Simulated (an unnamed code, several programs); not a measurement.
BaO2 (I4/mmm) from a database structure, relaxed with PBE in the unnamed code (plane waves, PAW): the symmetry is I4/mmm (No. 139, tetragonal); a = 3.835 Å, c = 6.924 Å in the conventional setting, 16.98 Å³ an atom. Around Ba lie 10 O at 2.72–2.81 Å; around O lie 1 O at 1.49 Å and 5 Ba at 2.72–2.81 Å. The cell was then scaled with its shape and fractional coordinates held, which makes it stiffer than a relaxed compression. The values are computed, spin-unpolarised, and not measurements.

| V (Å³/atom) | E (meV/atom) |
| --- | --- |
| 15.957 | 16.75 |
| 16.466 | 3.95 |
| 16.975 | 0.00 |
| 17.994 | 13.51 |

(1) Pass a cubic E = c₀ + c₁u + c₂u² + c₃u³, with u = V − 16.848 Å³, through these points.

(2) Where is the minimum, and what bulk modulus follows?

(3) Predict the energy and the pressure at the withheld volume, 17.484 Å³.

## Answers

(1) c₀ = 0.23, c₁ = -3.697, c₂ = 15.209, c₃ = -1.6319 (meV and Å³).

(2) dE/du = 0 at u = +0.124, so V₀ = 16.97 Å³. B = V₀ d²E/dV² = 16.97 × (2c₂ + 6c₃u) = 16.97 × 29.205 = 496 meV/Å³, and 1 meV/Å³ is 0.16022 GPa: 79 GPa. A third-order Birch-Murnaghan fit to all five points gives 16.97 Å³ and 79 GPa.

(3) With u = +0.636: E ≈ 3.61 meV and P = −dE/dV ≈ -2.19 GPa. The run gives 3.57 meV and, from its stress, -2.18 GPa.

Cost: 5 of the runs behind this (PBE single point; inputs of 3 atoms) took 1.6 to 1.9 s of wall time each (median 1.8 s), on 2 threads of Arm Neoverse V1. Launch command: `dft run input.yaml --threads 2 --pin off --max-ram 2764MiB --backend cpu --events-out ev --progress --plain --runs-dir out`. The hosts were shared with other jobs. The unnamed code was a development build.
